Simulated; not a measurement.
**KLuW2O8: O-17 NMR of the central transition**

Cell: a Materials Project structure (computed, not necessarily an observed phase).

Space group C2/c (No. 15); a = 11.0168, b = 10.4844, c = 7.4187 Å, β = 130.76°.

| site | Wyckoff | site symmetry | x | y | z |
| --- | --- | --- | --- | --- | --- |
| K | 4e | 2 | 0.5000 | 0.2902 | 0.7500 |
| Lu | 4e | 2 | 0.5000 | 0.7232 | 0.7500 |
| W | 8f | 1 | 0.6971 | 0.9959 | 0.7104 |
| O9 | 8f | 1 | 0.8620 | 0.1015 | 0.8029 |
| O13 | 8f | 1 | 0.6885 | 0.0659 | 0.9418 |
| O17 | 8f | 1 | 0.5130 | 0.8871 | 0.9577 |
| O21 | 8f | 1 | 0.8013 | 0.1500 | 0.3865 |

One atom of each set is listed; the run and its k-mesh use a cell of 24 atoms with edges of 7.60, 7.60, 7.42 Å.

All values are calculated (DFT, r2SCAN, plane waves and PAW, scalar-relativistic, 500 eV cutoff, Γ-centred 3×3×4 k-points, Fermi–Dirac smearing 0.02 eV), not measured.

O-17 has I = 5/2 and Q = -25.58 mb (Pyykkö 2018); at 9.4 T its Larmor frequency is ν₀ = 54.3 MHz. Only the quadrupole interaction is simulated: positions count from each site's isotropic chemical shift, and J coupling is left out, as are shift anisotropy and dipolar coupling, which fast spinning averages.

Q: What does the O-17 spectrum (fast magic-angle spinning) show for each site?

A: 

```csv
site,first shell,C_Q (MHz),η,P_Q (MHz),δ_QIS (ppm),breadth (kHz)
O9,"1 W at 1.84 Å, 1 Lu at 2.21 Å, angle 156°; also 1 K at 2.83 Å",-0.419,0.98,0.482,-0.473,0.0564
O13,"2 W at 1.92–2.04 Å, angle 139°; also 2 K at 2.83–3.01 Å",-2.84,0.27,2.88,-16.8,2.09
O17,"2 W at 2.04–2.11 Å, 1 Lu at 2.25 Å; also 1 K at 2.93 Å",1.40,0.39,1.43,-4.17,0.524
O21,"1 W at 1.85 Å, 1 Lu at 2.22 Å, angle 144°; also 1 K at 3.02 Å, 1 Lu at 3.07 Å",1.64,0.47,1.70,-5.90,0.744
```

δ_QIS = −(ν_Q²/30ν₀²)[I(I+1) − 3/4](1 + η²/3) × 10⁶ ppm with ν_Q = 3|C_Q|/[2I(2I−1)]; it falls as 1/B₀² in ppm, and the breadth as 1/B₀ in kHz.

At O13 V_zz runs parallel to the line that joins its two neighbours (within 4°). At O17 V_zz stands upright on the plane through its three neighbours (within 8°).

At this cell the r2SCAN pressure is -9 GPa, so with r2SCAN the cell would shrink if it were relaxed. The entry's cell may itself be off. The largest force is 1.6 eV/Å, so the atoms aren't at the calculated equilibrium and relaxing them would move these values. Without spin–orbit coupling the gradients at and beside Lu and W can be off by some per cent, at some sites by more.

Timing: the run behind this (24 atoms in its input) took 2.8 min on one thread of Arm Neoverse V2. The command was `dft run input.yaml --threads 1 --pin off --max-ram 2560MiB --backend cpu --events-out ev --progress --plain --runs-dir out`. The host was shared, and the program was a development build.
